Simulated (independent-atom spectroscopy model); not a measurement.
Ion backscattering of SrCd₂As₂

Material: SrCd₂As₂, density 5.915 g/cm³ (from a DFT-relaxed cell). Simulated ion backscattering from a thin film (Rutherford cross sections with L'Ecuyer screening, mean atomic weights, no energy loss or resonances); ideal resolution, and atoms about as light as the ion give no peak.

Input settings:

```yaml
task: "rbs"
elements: ["Sr", "Cd", "As"]
counts: [1, 2, 2]
density: 5.915   # g/cm^3
ion: "Li"
ion_energy: 3.0   # MeV
scattering_angle: 120   # deg
```

Conditions: 3 MeV ⁷Li ions, scattering angle 120°.

```
energy (keV)  assignment  relative intensity  kinematic factor  cross section (b/sr)
        2263          As                47.2            0.7544                  2.47
        2358          Sr                31.3            0.7860                  3.28
        2487          Cd               100.0            0.8290                  5.24
```

**Question.** How do the shares of the listed intensity compare with the atomic fractions?

**Answer.** Cd: 56.0 % of the intensity, 40.0 % of the atoms; As: 26.4 % of the intensity, 40.0 % of the atoms; Sr: 17.5 % of the intensity, 20.0 % of the atoms. The Rutherford cross section grows roughly as Z².
